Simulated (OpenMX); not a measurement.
**NdSb under changes of volume**

One of the cells (32.461 Å³/atom); the others are scaled copies at fixed shape and fractional positions:

```
Nd Sb
1.0
     0.00000    3.18999    3.18999
     3.18999    0.00000    3.18999
     3.18999    3.18999    0.00000
Nd Sb
1 1
Direct
  0.00000 0.00000 0.00000
  0.50000 0.50000 0.50000
```

* Program: OpenMX 3.8.5
* Functional: PBE
* Potentials or basis: OpenMX 2013 PBE set, Nd8.0-s3p2d2f1, Sb7.0-s3p2d2, fixed grid of 49 × 49 × 49 points
* k mesh: 7 × 7 × 7
* Occupations: fermi-dirac, width 0.05 eV
* Spin: collinear spin, ferromagnetic start
* Starting moments: [3.0, 0.0] μB

```csv
volume (Å³/atom),energy over the lowest point (meV/atom),moment (μB per cell)
29.915,77.80,3.17
30.552,?,?
31.188,32.55,3.18
32.461,7.54,3.20
33.098,1.81,3.21
33.734,0.00,3.22
```

Q: What does the run at 30.552 Å³/atom give?

A: Energy over the lowest point 52.35 meV/atom; moment 3.18 μB per cell.

Worked out: A Birch-Murnaghan fit of order 3 (a polynomial in V^(-2/3)) to the other rows has its minimum at 33.71 Å³/atom with B0 = V·E''(V) = 50 GPa and B' = 3.0. It gives 52.42 meV/atom at 30.552 Å³/atom, against the run's 52.35. A straight line through the other rows of the moment, of slope 0.0134 μB per Å³/atom, gives 3.18 μB, against the run's 3.18.

Energies are extrapolated to zero smearing.

Caveats: the basis has few d functions beyond the semicore shells, which can make volumes several per cent too large; the magnetic or orbital state may not be the lowest; the basis of atomic orbitals isn't converged, which shifts pressures, moduli and gaps; without U or exact exchange the f levels are misplaced, which can close gaps and shift moments and volumes.

Time and hardware: 6 timed runs behind this (PBE single point; inputs of 2 atoms) needed 4.2 to 7.1 min of wall time each (median 4.4 min), on one thread of Arm Neoverse V2. Launch command: `openmx NdSb.dat -nt 1 > NdSb.std`. The hosts were shared, so the times are rough.
